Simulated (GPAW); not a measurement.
Crystal: TiPd.

```
Pd Ti
1.0
     3.18000    0.00000    0.00000
     0.00000    3.18000    0.00000
     0.00000    0.00000    3.18000
Pd Ti
1 1
Direct
  0.00000 0.00000 0.00000
  0.50000 0.50000 0.50000
```

Base run:

```yaml
Program: GPAW 26.7.0
Functional: PBEsol
Potentials_or_basis: PAW data sets generated in the run's folder for this functional
Cutoff: 600 eV
Basis: pw
k_mesh: 8 × 8 × 8
Occupations: fermi-dirac, width 0.05 eV
Spin: no spin polarisation
```

Its results: pressure -6.8 GPa.

**Question.** The run is repeated on the same cell with these changes: functional from PBEsol to LDA; potentials or basis from PAW data sets generated in the run's folder for this functional to the program's PAW data sets (release 1.2.1) made for this functional. What comes out?

**Answer.** Pressure -11.6 GPa.

Wall time of the runs with 2 atoms in the input: LDA band structure, 49 s; PBEsol band structure, 56 s. They ran on one thread of Intel Xeon Platinum 8259CL (Skylake/Cascade Lake). This isn't a like-for-like benchmark. The hosts were shared with other jobs.
